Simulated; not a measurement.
## What is wrong with this input? (HgTe)

The input below was meant for crystalline HgTe, with r2SCAN, plane waves and PAW.

```yaml
crystal:
  lattice:
    - [4.6554375016, 0.0, 0.0]
    - [-2.3277187508, 4.0317271421, 0.0]
    - [0.0, 0.0, 10.42318864]
  atoms:
    - { symbol: Hg, position: [0.7359, 1.2746, 0.0] }
    - { symbol: Hg, position: [-1.5918, 2.7571, 6.9488] }
    - { symbol: Hg, position: [3.1837, 0.0, 3.4744] }
    - { symbol: Te, position: [1.1303, 1.9577, 5.2116] }
    - { symbol: Te, position: [-1.1974, 2.074, 1.7372] }
    - { symbol: Te, position: [2.3949, 0.0, 8.686] }
basis:
  ecutwfc: 500
kpoints:
  mp_grid: { grid: [6, 6, 2] }
hamiltonian:
  xc: r2scan
scf:
  occupations: { method: gaussian, width: 0.1 }
  max_iter: 72
output:
  forces: true
  stress: true
  eigenvalues: true
```

Command:

```bash
dft run input.yaml --threads 1 --pin off --max-ram 2560MiB --backend cpu --events-out ev --progress --plain --runs-dir out
```

Output, shortened (HF is the Harris–Foulkes energy, dr2 the density residual in eV):

```text
Pseudopotential: Hg, paw, valence charge 20, recommended cutoff 500 eV (meta_gga)
Pseudopotential: Te, paw, valence charge 16, recommended cutoff 500 eV (meta_gga)
Crystal: 6 atoms, lattice volume = 195.638 Å³
Basis set: ecut = 500 eV, 4977 PW (Γ), exchange–correlation on 144×144×320 points (64 copies of the dense FFT grid, shifted against one another)
Bands: 65, of which v1, the nominal top of the filled ones, is band 54 counted from 1 (53 counted from 0)
Symmetry: 1 space group operations
Space group: P1 (ITA 1), of the structure as read, at distance tolerance 5.8e-5 Å
k-points: 40 of 72 (time reversal used)
PAW frozen core: Hg, regenerated for the run's functional (the file was generated under x = pbe(κ = 0.804, μ = 0.2195), c = pbe(β = 0.0667))
PAW frozen core: Te, regenerated for the run's functional (the file was generated under x = pbe(κ = 0.804, μ = 0.2195), c = pbe(β = 0.0667))
Initial density: superposition of atomic densities, corrected by the library's trained network
SCF iter   1: HF=-62448.912892 eV  Δρ=8.01e-3  dr2=2.34e-1  dr2_τ=1.49e-1
SCF iter   2: HF=-62449.008426 eV  Δρ=4.91e-3  dr2=6.63e-2  dr2_τ=5.65e-3
SCF iter   3: HF=-62448.992059 eV  Δρ=1.32e-3  dr2=4.58e-3  dr2_τ=4.35e-4
SCF iter   4: HF=-62448.991269 eV  Δρ=2.97e-4  dr2=2.33e-4  dr2_τ=3.03e-5
SCF iter   5: HF=-62448.991339 eV  Δρ=1.01e-4  dr2=2.72e-5  dr2_τ=2.81e-6
SCF iter   6: HF=-62448.991258 eV  Δρ=3.45e-5  dr2=2.63e-6  dr2_τ=2.00e-7
SCF iter   7: HF=-62448.991261 eV  Δρ=1.25e-5  dr2=4.70e-7  dr2_τ=3.46e-8
SCF iter   8: F=-62448.991261 eV  HF=-62448.991261 eV  Δρ=3.46e-6  dr2=2.79e-8  dr2_τ=2.27e-9
SCF 1 converged in 8 iterations: F = -62448.991261 eV  dr2 = 2.79e-8
SCF converged after 8 iterations
Free energy (F): -62448.991261 eV
E sigma→0 (E₀):  -62448.983851 eV
Entropy (-TS):   -0.014820 eV (-2.470 meV/atom)
Fermi energy:    9.329548 eV
--- Forces (eV/Å), atoms counted from 1 ---
  atom   1  Hg     1.47874024    11.68449372     4.37260748
  atom   2  Hg    -1.99959923   -12.34496218    -0.31860038
  atom   3  Hg    -1.26823218     0.02475838    -4.69589163
  atom   4  Te    -0.22202611     0.00206764     0.38019530
  atom   5  Te    48.93875374     9.07424725    13.09599463
  atom   6  Te   -46.92756667    -8.44059280   -12.83430284
--- Stress (GPa, compression-positive) ---
       76.970478      15.247816      22.861534
       15.247814      22.091055       7.265454
       22.861534       7.265455      20.586692
  P = ⅓ Tr σ = 39.8827 GPa (398.827 kbar)
```

**Question.** The run finished without an error. What is wrong all the same?

**Answer.** The fault is Cartesian positions typed as fractional ones. The positions, taken modulo the cell, no longer form the crystal. The cure is fractional positions.

Mended input, as a difference (which also takes the mesh and smearing and iteration limit of the reference run):

```diff
 crystal:
   atoms:
-    - { symbol: Hg, position: [0.7359, 1.2746, 0.0] }
-    - { symbol: Hg, position: [-1.5918, 2.7571, 6.9488] }
-    - { symbol: Hg, position: [3.1837, 0.0, 3.4744] }
-    - { symbol: Te, position: [1.1303, 1.9577, 5.2116] }
-    - { symbol: Te, position: [-1.1974, 2.074, 1.7372] }
-    - { symbol: Te, position: [2.3949, 0.0, 8.686] }
+    - { symbol: Hg, position: [0.31614153, 0.31614153, 0.0] }
+    - { symbol: Hg, position: [0.0, 0.68385847, 0.66666667] }
+    - { symbol: Hg, position: [0.68385847, 0.0, 0.33333333] }
+    - { symbol: Te, position: [0.48557095, 0.48557095, 0.5] }
+    - { symbol: Te, position: [0.0, 0.51442905, 0.16666667] }
+    - { symbol: Te, position: [0.51442905, 0.0, 0.83333333] }
 kpoints:
-  mp_grid: { grid: [6, 6, 2] }
+  mp_grid: { grid: [6, 6, 4] }
 scf:
-  occupations: { method: gaussian, width: 0.1 }
-  max_iter: 72
+  occupations: { method: gaussian, width: 0.02 }
```

With the mended input the run converges and gives a pressure of -0.15 GPa, a largest force of 0.032 eV/Å, a gap on the mesh of 0.87 eV. The faulty run's energy lay 3.32 eV per atom higher.

Time of the mended run: 120 s on 1 thread of Intel(R) Xeon(R) Processor @ 2.50GHz (Skylake/Cascade Lake), on a shared host, peak memory 0.93 GiB.

This form isn't the usual stable structure of the compound.